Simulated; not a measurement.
The calculation used DFT PBE, scalar-relativistic, plane waves, PAW. All cells share a 420 eV cutoff and Γ-centred k meshes spaced at most about 0.3 Å⁻¹ (about 0.25 or finer for metals, 2π included). No spin polarisation.

All energies are static (0 K, no zero-point motion).

**Question.** Which of these relaxed structures of ZrSe3 is the lowest in energy?
A.

Space group R-3m:H (No. 166). a = 8.039 Å, b = 8.039 Å, c = 7.306 Å, α = 90.00°, β = 90.00°, γ = 120.00°
| atom | site | symmetry | x | y | z |
| --- | --- | --- | --- | --- | --- |
| Zr | 3a | -3m | 0.0000 | 0.0000 | 0.0000 |
| Se | 9d | .2/m | 0.8333 | 0.1667 | 0.1667 |

B.

Space group P2_1/m (No. 11). a = 5.484 Å, b = 3.780 Å, c = 10.286 Å, α = 90.00°, β = 97.06°, γ = 90.00°
| atom | site | symmetry | x | y | z |
| --- | --- | --- | --- | --- | --- |
| Zr | 2e | m | 0.2834 | 0.2500 | 0.6453 |
| Se | 2e | m | 0.1039 | 0.7500 | 0.8050 |
| Se | 2e | m | 0.5369 | 0.7500 | 0.8049 |
| Se | 2e | m | 0.2383 | 0.7500 | 0.4496 |

**Answer.** B. The other, A, lies 0.51 eV/atom higher. Counting Se atoms around Zr (those within 1.25 times the shortest such distance or 1.15 times the sum of covalent radii): B has Zr 8; A has Zr 6. B holds Se–Se pairs (shortest 2.37 Å); in A the shortest Se–Se distance is 3.36 Å. Origin: A, invented; B, reached from a cell as deposited in COD, among other starts.

No dispersion correction is applied, so the spacing and binding between layers, chains or molecules are poorly described (P2_1/m), and this can change margins and order among such cells. Cells relaxed within their symmetry can be saddle points. Some candidate types were left out of the draw beforehand, so a known form may be missing.
